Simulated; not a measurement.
Input file:

```yaml
crystal:
  lattice:
    - [6.4141675087, 0.0, 0.0]
    - [0.0, 6.8275446095, 0.0]
    - [0.0, 0.0, 4.2627810736]
  atoms:
    - { symbol: Ca, position: [0.0, 0.0, 0.0] }
    - { symbol: Ca, position: [0.5, 0.5, 0.5] }
    - { symbol: Br, position: [0.2551048575, 0.3447384975, 0.0] }
    - { symbol: Br, position: [0.7448951425, 0.6552615025, 0.0] }
    - { symbol: Br, position: [0.7551048575, 0.1552615025, 0.5] }
    - { symbol: Br, position: [0.2448951425, 0.8447384975, 0.5] }
basis:
  ecutwfc: 420
kpoints:
  mp_grid: { grid: [4, 4, 6] }
hamiltonian:
  xc: pbe
scf:
  occupations: { method: gaussian, width: 0.02 }
output:
  forces: true
  stress: true
  eigenvalues: true
relax:
  adjacent_minimum: "off"
  f_tol: 0.01
  max_steps: 30
  cell: { stress_tol: 0.1, fix: [volume] }
```

Run as
```bash
dft run input.yaml --threads 1 --pin off --max-ram 2560MiB --backend cpu --events-out ev --progress --plain --runs-dir out
```

All numbers below come from an electronic-structure code, DFT PBE, scalar-relativistic, plane waves, PAW.

Abridged output (iterations and final results):

```
SCF iter   1: F=—  HF=-14778.624482 eV  |F-HF|=—  |Δ(HF+E_count)|=         —  Δρ=5.03e-4  dr2=3.57e-4  ethr=1.77e-3  ⟨swp⟩=10.6  Hψ=6550  notcnv=0
SCF iter   2: F=—  HF=-14778.626246 eV  |F-HF|=—  |Δ(HF+E_count)|=   1.76e-3  Δρ=3.16e-4  dr2=1.91e-4  ethr=7.44e-7  ⟨swp⟩=3.9  Hψ=3440  notcnv=0  defer=39
SCF iter   3: F=—  HF=-14778.626377 eV  |F-HF|=—  |Δ(HF+E_count)|=   1.31e-4  Δρ=1.25e-4  dr2=2.21e-5  ethr=3.99e-7  ⟨swp⟩=2.0  Hψ=1443  notcnv=0  defer=39
SCF iter   4: F=—  HF=-14778.626413 eV  |F-HF|=—  |Δ(HF+E_count)|=   3.57e-5  Δρ=4.50e-5  dr2=3.74e-6  ethr=4.61e-8  ⟨swp⟩=2.0  Hψ=1478  notcnv=0  defer=39
SCF iter   5: F=—  HF=-14778.626421 eV  |F-HF|=—  |Δ(HF+E_count)|=   8.41e-6  Δρ=1.83e-5  dr2=1.05e-6  ethr=7.80e-9  ⟨swp⟩=2.0  Hψ=1587  notcnv=0  defer=39
SCF iter   6: F=—  HF=-14778.626422 eV  |F-HF|=—  |Δ(HF+E_count)|=   3.39e-7  Δρ=1.02e-5  dr2=3.66e-7  ethr=2.18e-9  ⟨swp⟩=2.0  Hψ=1319  notcnv=0  defer=39
SCF iter   7: F=-14778.626422 eV  HF=-14778.626422 eV  |F-HF|=4.87e-8  |Δ(HF+E_count)|=   1.01e-7  Δρ=4.03e-6  dr2=6.23e-8  ethr=2.08e-10  ⟨swp⟩=8.8  Hψ=5217  notcnv=0
SCF 1 converged in 7 iterations: F = -14778.626422 eV  dr2 = 6.23e-8
relax step   1: F+E_penalty+E_count = -14778.62642161 eV  Δ(F+E_penalty+E_count) = +0.000e0 eV  max|allowed force component| = 5.241e-2 eV/Å  Δτ_max = 0.0000 Å  P = +2.437 GPa  Ω = 186.680 Å³  fix = [volume]  reactions: volume +2.437 GPa (7 SCF iters, dr2 threshold 1.00e-7 eV, accepted)
Initial density: handed on by an earlier stage of this run
Initial wavefunctions: those handed on with the density
SCF iter   1: F=—  HF=-14778.630186 eV  |F-HF|=—  |Δ(HF+E_count)|=         —  Δρ=7.08e-4  dr2=7.30e-4  ethr=1.60e-6  ⟨swp⟩=3.0  Hψ=6808  notcnv=0
SCF iter   2: F=—  HF=-14778.630162 eV  |F-HF|=—  |Δ(HF+E_count)|=   2.33e-5  Δρ=3.74e-4  dr2=1.87e-4  ethr=1.52e-6  ⟨swp⟩=2.4  Hψ=1593  notcnv=0
SCF iter   3: F=—  HF=-14778.630213 eV  |F-HF|=—  |Δ(HF+E_count)|=   5.04e-5  Δρ=5.68e-5  dr2=6.22e-6  ethr=3.90e-7  ⟨swp⟩=2.0  Hψ=1512  notcnv=0
SCF iter   4: F=—  HF=-14778.630189 eV  |F-HF|=—  |Δ(HF+E_count)|=   2.36e-5  Δρ=8.91e-6  dr2=1.55e-7  ethr=3.58e-10  ⟨swp⟩=5.8  Hψ=5887  notcnv=0
SCF iter   5: F=-14778.630189 eV  HF=-14778.630189 eV  |F-HF|=2.07e-8  |Δ(HF+E_count)|=   1.41e-7  Δρ=2.53e-6  dr2=1.34e-8  ethr=3.24e-10  ⟨swp⟩=2.2  Hψ=3990  notcnv=0
SCF 2 converged in 5 iterations: F = -14778.630189 eV  dr2 = 1.34e-8
relax step   2: F+E_penalty+E_count = -14778.63018939 eV  Δ(F+E_penalty+E_count) = -3.768e-3 eV  max|allowed force component| = 1.755e-2 eV/Å  Δτ_max = 0.0387 Å  P = +2.243 GPa  Ω = 186.680 Å³  energy of the carried Pulay correction = +3.604e-18 eV  fix = [volume]  reactions: volume +2.243 GPa (5 SCF iters, dr2 threshold 1.72e-7 eV, accepted)
SCF iter   1: F=—  HF=-14778.630511 eV  |F-HF|=—  |Δ(HF+E_count)|=         —  Δρ=2.10e-4  dr2=7.37e-5  ethr=1.57e-7  ⟨swp⟩=3.3  Hψ=6599  notcnv=0
SCF iter   2: F=—  HF=-14778.630465 eV  |F-HF|=—  |Δ(HF+E_count)|=   4.58e-5  Δρ=1.13e-4  dr2=1.99e-5  ethr=1.54e-7  ⟨swp⟩=2.2  Hψ=1524  notcnv=0
SCF iter   3: F=—  HF=-14778.630470 eV  |F-HF|=—  |Δ(HF+E_count)|=   4.78e-6  Δρ=1.72e-5  dr2=6.04e-7  ethr=4.16e-8  ⟨swp⟩=2.0  Hψ=1512  notcnv=0
SCF iter   4: F=—  HF=-14778.630472 eV  |F-HF|=—  |Δ(HF+E_count)|=   2.06e-6  Δρ=2.37e-6  dr2=1.03e-8  ethr=4.01e-11  ⟨swp⟩=4.6  Hψ=5229  notcnv=0
SCF iter   5: F=-14778.630472 eV  HF=-14778.630472 eV  |F-HF|=9.20e-10  |Δ(HF+E_count)|=   1.69e-8  Δρ=5.74e-7  dr2=8.25e-10  ethr=2.14e-11  ⟨swp⟩=2.0  Hψ=3593  notcnv=0
SCF 3 converged in 5 iterations: F = -14778.630472 eV  dr2 = 8.25e-10
relax step   3: F+E_penalty+E_count = -14778.63047227 eV  Δ(F+E_penalty+E_count) = -2.829e-4 eV  max|allowed force component| = 4.858e-3 eV/Å  Δτ_max = 0.0113 Å  P = +2.209 GPa  Ω = 186.680 Å³  fix = [volume]  reactions: volume +2.209 GPa (5 SCF iters, dr2 threshold 1.93e-8 eV, accepted)
Initial wavefunctions: pseudopotential atomic-orbital guess (no wavefunctions were taken with the density)
SCF iter   1: F=—  HF=-14778.630513 eV  |F-HF|=—  |Δ(HF+E_count)|=         —  Δρ=1.74e-6  dr2=2.15e-9  ethr=3.78e-7  ⟨swp⟩=3.8  Hψ=10011  notcnv=0
SCF iter   2: F=—  HF=-14778.630472 eV  |F-HF|=—  |Δ(HF+E_count)|=   4.06e-5  Δρ=9.24e-7  dr2=1.04e-9  ethr=4.47e-12  ⟨swp⟩=3.9  Hψ=3181  notcnv=0
SCF iter   3: F=—  HF=-14778.630472 eV  |F-HF|=—  |Δ(HF+E_count)|=   3.67e-9  Δρ=6.07e-7  dr2=4.95e-10  ethr=2.18e-12  ⟨swp⟩=1.0  Hψ=1080  notcnv=0
SCF iter   4: F=-14778.630472 eV  HF=-14778.630472 eV  |F-HF|=4.37e-11  |Δ(HF+E_count)|=   3.47e-9  Δρ=9.09e-8  dr2=2.71e-11  ethr=1.00e-12  ⟨swp⟩=6.4  Hψ=4483  notcnv=0
SCF 4 converged in 4 iterations: F = -14778.630472 eV  dr2 = 2.71e-11
SCF converged after 4 iterations
Free energy (F): -14778.630472 eV
Harris-Foulkes:  -14778.630472 eV  (|F-HF|=4.37e-11)
Internal energy: -14778.630472 eV  (E = F + TS)
E sigma→0 (E₀):  -14778.630472 eV
Fermi energy:    4.919736 eV
--- Per-component energies (eV) ---
  E_band       = -404.484129
  E_kinetic    = 1093.841522
  E_local      = -2664.632724  (includes V_loc(G=0)·N_el)
  E_nonlocal   = 408.654029
  E_hartree    = 847.026484
  E_xc         = -1336.132836
  E_vxc        = -761.201481  (∫ρ·V_xc dr)
  E_paw        = -10703.003661  (= ΣΔE_a)
  E_vpaw       = -175.198370  (= ΣTr[D̂ρ^β])
  E_aug_tail   = -0.000013  (compensation charges beyond the density's cutoff)
  E_ewald      = -2424.383275
  E_smearing   =  0.000000  (= −TS)
--- Forces (eV/Å), atoms counted from 1 ---
  atom   1  Ca     0.00000000     0.00000000     0.00000000
  atom   2  Ca     0.00000000     0.00000000     0.00000000
  atom   3  Br     0.00485758     0.00433136     0.00000000
  atom   4  Br    -0.00485758    -0.00433136     0.00000000
  atom   5  Br     0.00485758    -0.00433136     0.00000000
  atom   6  Br    -0.00485758     0.00433136     0.00000000
--- Stress (GPa, compression-positive) ---
        2.228908       0.000000       0.000000
        0.000000       2.229340       0.000000
        0.000000       0.000000       2.169842
  P = ⅓ Tr σ = 2.2094 GPa (22.094 kbar)
--- Band table (eV; the first three rows and the last of 36) ---
  k-point 0: bands = ["-36.4040", "-36.4033", "-17.4645", "-17.4610", "-17.4319", "-17.4290", "-17.4181", "-17.4140", "-10.6756", "-10.2832", "-10.1715", "-10.1502", "-0.2672", "0.5810", "0.8318", "0.8574", "1.4516", "1.4970", "1.5094", "1.5586", "2.2623", "2.3472", "2.6332", "2.6691", "7.1704", "7.4957", "7.7206", "8.0959", "8.2770", "8.3641"]
  k-point 1: bands = ["-36.4034", "-36.4028", "-17.4592", "-17.4550", "-17.4349", "-17.4316", "-17.4311", "-17.4276", "-10.6092", "-10.2659", "-10.1788", "-10.1603", "-0.1230", "0.6980", "0.8241", "0.8643", "1.1800", "1.3516", "1.5218", "1.6116", "1.7890", "2.2758", "2.5086", "2.5560", "7.5472", "7.8564", "8.0184", "8.1678", "8.2729", "8.2852"]
  k-point 2: bands = ["-36.4023", "-36.4020", "-17.4680", "-17.4663", "-17.4485", "-17.4441", "-17.4288", "-17.4247", "-10.4543", "-10.2519", "-10.1926", "-10.1818", "0.2284", "0.7087", "0.8298", "0.8706", "1.0167", "1.0939", "1.2037", "1.4987", "1.5538", "2.0010", "2.2939", "2.2968", "7.9800", "8.1103", "8.1607", "8.3577", "8.5650", "8.7042"]
  k-point 35: bands = ["-36.4016", "-36.4016", "-17.4838", "-17.4838", "-17.4419", "-17.4419", "-17.4249", "-17.4249", "-10.2767", "-10.2767", "-10.2280", "-10.2280", "0.0805", "0.0805", "0.4623", "0.4623", "1.3673", "1.3673", "1.4812", "1.4812", "2.1550", "2.1550", "2.3168", "2.3168", "8.0286", "8.0286", "8.0397", "8.0397", "8.8915", "8.8915"]
--- Relaxed structure (3 steps of the walk, 3 accepted, 1 SCFs on fresh bases) ---
  F+E_penalty+E_count = -14778.63047194 eV   max|allowed force component| = 4.858e-3 eV/Å   (the final SCF, on the basis selected at the relaxed cell)
  cell:  # Å, volume = 186.6800 Å³
    - [6.41147430, 0.0, 0.0]
    - [0.0, 6.83694796, 0.0]
    - [0.0, 0.0, 4.25870631]
  atoms:
    - { symbol: Ca, position: [0.0, 0.0, 0.0] }
    - { symbol: Ca, position: [0.49999999, 0.49999999, 0.49999999] }
    - { symbol: Br, position: [0.24896600, 0.34896686, 0.0] }
    - { symbol: Br, position: [0.75103399, 0.65103313, 0.0] }
    - { symbol: Br, position: [0.74896600, 0.15103313, 0.49999999] }
    - { symbol: Br, position: [0.25103399, 0.84896686, 0.49999999] }
```

The relaxation met its thresholds.

The PBE fixed-volume relaxation behind this (6 atoms in its input) took 44 s (wall time) on one thread (processor not recorded). The program was a development build.
